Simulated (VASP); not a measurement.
Wanted: the native input for a VASP 6.6.1 run.

* Task: single point
* Functional: PBE
* Potentials or basis: VASP PAW PBE potentials, release 64 (Ta_pv, S)
* Cutoff: 520 eV
* k mesh: 15 × 15 × 12
* Occupations: gaussian, width 0.1 eV
* Spin: no spin polarisation
* Dipole correction: no
* Further INCAR settings: ALGO = Normal; EDIFF = 1e-07; NBANDS = 16

The structure of TaS lies in POSCAR:

```
TaS
1.0
    3.3515602936      0.0000000000      0.0000000000
   -1.6757801468      2.9025363566      0.0000000000
    0.0000000000      0.0000000000      3.3545029038
Ta S
1 1
Direct
    0.6666666700      0.3333333300      0.0000000000
    0.0000000000      0.0000000000      0.5000000000
```

The cell comes from a database or a generator and needn't be the stable form of this composition.

The cell isn't the ideal one: strained and moved within the space group.

One way to write it, as run:

INCAR

```
PREC     = Accurate       # precision mode
ENCUT    = 520            # plane-wave cutoff, eV
EDIFF    = 1E-7           # SCF threshold, eV
ISMEAR   = 0              # smearing method
SIGMA    = 0.1            # smearing width, eV
LREAL    = F              # projectors in reciprocal space
LASPH    = T              # aspherical terms in the spheres
NELM     = 100            # most SCF steps
ALGO     = Normal         # electronic algorithm
ISIF     = 2              # what is computed and relaxed
LWAVE    = F              # write WAVECAR
LCHARG   = F              # write CHGCAR
GGA      = PE             # functional
NBANDS   = 16             # bands
```

KPOINTS

```
regular mesh
0
Gamma
  15 15 12
```

Potentials or basis: VASP PAW PBE potentials, release 64 (Ta_pv, S).

Run with:

```console
$ cat potpaw_PBE.64/Ta_pv/POTCAR potpaw_PBE.64/S/POTCAR > POTCAR
$ mpirun -np 1 vasp_std > vasp.out
```

It gave:

```yaml
Pressure: -8.6 GPa
Band_gap_on_the_k_mesh: none (metal or under the smearing width)
```

It took 67 s on 1 thread of Intel(R) Xeon(R) Platinum 8488C (Sapphire Rapids), on a shared host, peak memory 0.23 GiB.
